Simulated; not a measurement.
Crystal: ScRu.

```
Ru Sc
1.0
     3.20300    0.00000    0.00000
     0.00000    3.20300    0.00000
     0.00000    0.00000    3.20300
Ru Sc
1 1
Direct
  0.00000 0.00000 0.00000
  0.50000 0.50000 0.50000
```

| Property | Result |
| --- | --- |
| Program | unnamed code |
| Task | relaxation of cell and atoms |
| Functional | RPBE |
| Dispersion | D4 |
| Potentials or basis | all-electron LAPW, relativistic spinors |
| Basis error allowed | 0.001 eV/atom |
| k mesh | 6 × 6 × 6 |
| Occupations | fermi-dirac, width 0.05 eV |
| Spin | spin-orbit coupling, no magnetisation |
| Hubbard terms | Ru d U = 6 eV, Sc d U = 4 eV |

At the start: volume 16.43 Å³/atom.

Question: How do energy, volume and symmetry change on relaxing?

Answer: Over 5 steps the energy falls by 2.5 meV/atom and the volume is 16.75 Å³/atom (+2.0 %); space group Pm-3m (No. 221, to 0.05 Å).

Step by step:
| step | energy change (eV) | largest force (eV/Å) | volume (Å³) |
| --- | --- | --- | --- |
| 1 | 0.0000 | 0.0000 | 32.86 |
| 2 | -0.0008 | 0.0000 | 34.11 |
| 3 | -0.0051 | 0.0000 | 33.52 |
| 4 | -0.0051 | 0.0000 | 33.50 |
| 5 | -0.0051 | 0.0000 | 33.50 |

Final structure:
```xyz
2
Lattice="3.2238 0.0000 0.0000 0.0000 3.2238 0.0000 0.0000 0.0000 3.2238" Properties=species:S:1:pos:R:3 pbc="T T T"
Ru    0.0000    0.0000    0.0000
Sc    1.6119    1.6119    1.6119
```

Caveat: U is the effective U less J, on atomic orbitals that reach past the spheres; the k mesh is thin for a metal, which can move the energy by tens of meV per atom; U without spin polarisation on a metal has little footing; pairwise dispersion overbinds metals, which lowers pressure and volume; the U is typed as a test and isn't derived for this compound.

Timing: the RPBE+D4+U cell relaxation with spin-orbit coupling behind this (2 atoms in its input) took 3.3 min of wall time on one thread of Intel Xeon Platinum 8259CL (Skylake/Cascade Lake), with a peak memory of 0.54 GiB. Command: `dft run input.yaml --threads 1 --pin off --max-ram 2560MiB --backend cpu --events-out ev --progress --plain --runs-dir out`. The host was shared, and the program was a development build.
